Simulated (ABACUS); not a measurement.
Write the native input for ABACUS 3.10.1 that does the following.

- Task: single point
- Functional: PBEsol
- Potentials or basis: GBRV ultrasoft 1.5 PBE
- Cutoff: 544 eV
- Density cutoff: 4354 eV
- Basis: plane waves
- k mesh: 6 × 6 × 6
- Occupations: fermi-dirac, width 0.05 eV
- Spin: no spin polarisation
- Radial cutoff of the potentials (pseudo_rcut): 10 bohr
- SCF threshold on the density: 1e-08
- Max SCF steps: 100
- Eigensolver: dav
- Mixing: broyden
- Mixing share: 0.7
- Symmetry key: 1
- Bands: 14

AlAs:

```xyz
2
Lattice="0.0000 2.8304 2.8304 2.8304 0.0000 2.8304 2.8304 2.8304 0.0000" Properties=species:S:1:pos:R:3 pbc="T T T"
As    4.2456    4.2456    4.2456
Al    0.0000    0.0000    0.0000
```

One way to write it, as run:

INPUT

```
INPUT_PARAMETERS
suffix              AlAs
calculation         scf
basis_type          pw
pseudo_dir          ./
symmetry            1
dft_functional      pbesol
ecutwfc             40
pseudo_rcut         10
nspin               1
nbands              14
ks_solver           dav
smearing_method     fd
smearing_sigma      0.00367493
scf_thr             1e-08
scf_nmax            100
mixing_type         broyden
mixing_beta         0.7
cal_force           1
cal_stress          1
ecutrho             320
out_chg             1
kpar                4
```

STRU

```
ATOMIC_SPECIES
As 74.9216 as_pbe_v1.uspp.F.UPF
Al 26.9815 al_pbe_v1.uspp.F.UPF

LATTICE_CONSTANT
1.8897261246

LATTICE_VECTORS
0.0000000000 2.8304000000 2.8304000000
2.8304000000 0.0000000000 2.8304000000
2.8304000000 2.8304000000 0.0000000000

ATOMIC_POSITIONS
Direct

As
0.0
1
0.7500000000 0.7500000000 0.7500000000 1 1 1

Al
0.0
1
0.0000000000 0.0000000000 0.0000000000 1 1 1
```

KPT

```
K_POINTS
0
Gamma
6 6 6 0 0 0
```

Potentials or basis: GBRV ultrasoft 1.5 PBE, plane waves.

Launch:

```console
$ OMP_NUM_THREADS=1 mpirun -np 4 abacus > log
```

Results of the run:

| Property | Result |
| --- | --- |
| Pressure | 0.8 GPa |
| Band gap on the k mesh | 1.31 eV, indirect (least direct gap 1.92 eV) |

Caveat: the potentials were made for another functional, which shifts forces and pressure.

It took 9.1 s on 4 MPI ranks on Intel(R) Xeon(R) Platinum 8488C (Sapphire Rapids), on a shared host, peak memory 0.72 GiB a rank.
